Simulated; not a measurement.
NaGaBP2H3O10 — H-2 nuclear quadrupole resonance

Cell: a Materials Project structure (computed, not necessarily an observed phase).

```cif
data_NaGaBP2H3O10
_symmetry_space_group_name_H-M 'C2/c'
_symmetry_Int_Tables_number 15
_cell_length_a 10.6011
_cell_length_b 8.2378
_cell_length_c 9.2101
_cell_angle_alpha 90.000
_cell_angle_beta 116.457
_cell_angle_gamma 90.000
loop_
_atom_site_label
_atom_site_type_symbol
_atom_site_symmetry_multiplicity
_atom_site_Wyckoff_symbol
_atom_site_fract_x
_atom_site_fract_y
_atom_site_fract_z
Na Na 4 e 0.5000 0.6303 0.2500
Ga Ga 4 c 0.2500 0.7500 0.5000
B B 4 e 0.5000 0.9670 0.7500
H7 H 4 d 0.2500 0.2500 0.5000
H9 H 8 f 0.5083 0.8119 0.5750
P P 8 f 0.2266 0.0643 0.6796
O17 O 8 f 0.1784 0.9050 0.3109
O21 O 8 f 0.3917 0.0763 0.7526
O25 O 8 f 0.4381 0.8666 0.6003
O29 O 8 f 0.6663 0.6959 0.5442
O33 O 8 f 0.1759 0.8925 0.6122
```

One atom of each set is listed; the run and its k-mesh use a cell of 36 atoms with edges of 6.71, 6.71, 9.21 Å.

All values are calculated (DFT, PBE, plane waves and PAW, scalar-relativistic, 420 eV cutoff, Γ-centred 4×4×3 k-points, Fermi–Dirac smearing 0.02 eV), not measured.

H-2: I = 1, Q = 2.858 mb (year-2017 value). Static lattice, zero field.

Task: The simulated lines lie at 0.0160, 0.178, 0.194 MHz. What are |C_Q|, η and |V_zz| at H?

Result: For I = 1 the lines are ν± = (3/4)|C_Q|(1 ± η/3) and ν₀ = |C_Q|η/2. Sites with |C_Q| under 0.05 MHz are left out. Here |C_Q| = 0.248 MHz, η = 0.13 and |V_zz| = 3.59 × 10²¹ V/m². The calculation gives V_zz positive; the lines don't show the sign. The site has 1 O at 0.98 Å; also 1 O at 2.05 Å.

At H9 V_zz points along its bond to O (within 1°).

Timing: the run behind this (36 atoms in its input) took 46 s on one thread of Intel Xeon 6975P-C (Granite Rapids). The command was `dft run input.yaml --threads 1 --pin off --max-ram 2560MiB --backend cpu --events-out ev --progress --plain --runs-dir out`. The host was shared, so the time is rough. The program was a development build.
